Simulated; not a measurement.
Size and volume across substitutions in Cu

Computed with DFT r2SCAN, scalar-relativistic, plane waves, PAW. Run with 500 eV cutoff, 18×18×6 k-mesh, Gaussian smearing of 0.10 eV, no spin polarisation.

Starting point, cell and atoms relaxed:

```cif
data_structure
_symmetry_space_group_name_H-M 'P6_3/mmc'
_symmetry_Int_Tables_number 194
_cell_length_a 2.5293
_cell_length_b 2.5293
_cell_length_c 8.2639
_cell_angle_alpha 90.000
_cell_angle_beta 90.000
_cell_angle_gamma 120.000
_cell_volume 45.79
loop_
_atom_site_label
_atom_site_type_symbol
_atom_site_symmetry_multiplicity
_atom_site_Wyckoff_symbol
_atom_site_fract_x
_atom_site_fract_y
_atom_site_fract_z
_atom_site_occupancy
Cu1 Cu 2 a 0.00000 0.00000 0.00000 1
Cu2 Cu 2 c 0.33333 0.66667 0.25000 1
```

The Cu site (4 of 4 atoms in the primitive cell) was filled with other elements, and cell and atoms were relaxed; all kept the space group, which the relaxation cannot lower (axis ratios that it leaves free still change). L is the cube root of the primitive cell's volume, r the tabulated covalent radius (Cordero; sp³ for C, low spin for Mn, Fe and Co). The settings named are the parent's; mesh and smearing follow each cell, and collinear spin was used with Fe, Co only.

With moments and this functional the run may sit in a state above the lowest one.

```tsv
element	r (Å)	V (Å³/atom)	L (Å)	gap (eV)	ΔH_f (eV/atom)
Co	1.26	10.70	3.498	metal	-0.014
Cu	1.32	11.45	3.577	metal	0.005
Fe	1.32	12.18	3.652	metal	0.131
K	2.03	76.85	6.749	metal	0.000
```

Energies of formation count from the elements' standard states in the same functional (gases as molecules, bromine and mercury as crystals, carbon as graphite, phosphorus as black phosphorus), at zero temperature and without zero-point motion.

Problem. Estimate the volume per atom with Ag (r = 1.45 Å) from a straight line of L against r. How good is the estimate?

Solution. Least squares gives L = -2.054 + 4.333 r (Å), with an rms miss of 0.064 Å, so L = 4.228 Å and V = L³/4 = 18.90 Å³/atom. The calculation gives 17.30 Å³/atom: the estimate is off by +9.2 % (0.122 Å in L), more than the line's rms miss. One radius scale is a crude guide here: covalent radii are averages over molecular and coordination compounds and ignore charge transfer, moments and the kind of bonding, which can differ among these elements. Ag shares its group with Cu, so it has as many valence electrons, though the shells beneath differ.

Problem. And its gap and formation energy?

Solution. Ag is a metal, with ΔH_f = 0.004 eV/atom, within the range of this series. That is zero within the method's error.

Time and hardware: 10 of the runs behind this took 10 s to 6.9 min of wall time each (median 88 s), on one thread of AMD EPYC 9R45 (Zen 5) or Arm Neoverse V2 (where recorded). Launch command of the longest: `dft run input.yaml --threads 1 --pin off --max-ram 2560MiB --backend cpu --events-out ev --progress --plain --runs-dir out`. Some hosts were shared, so the times are rough. The program was a development build.
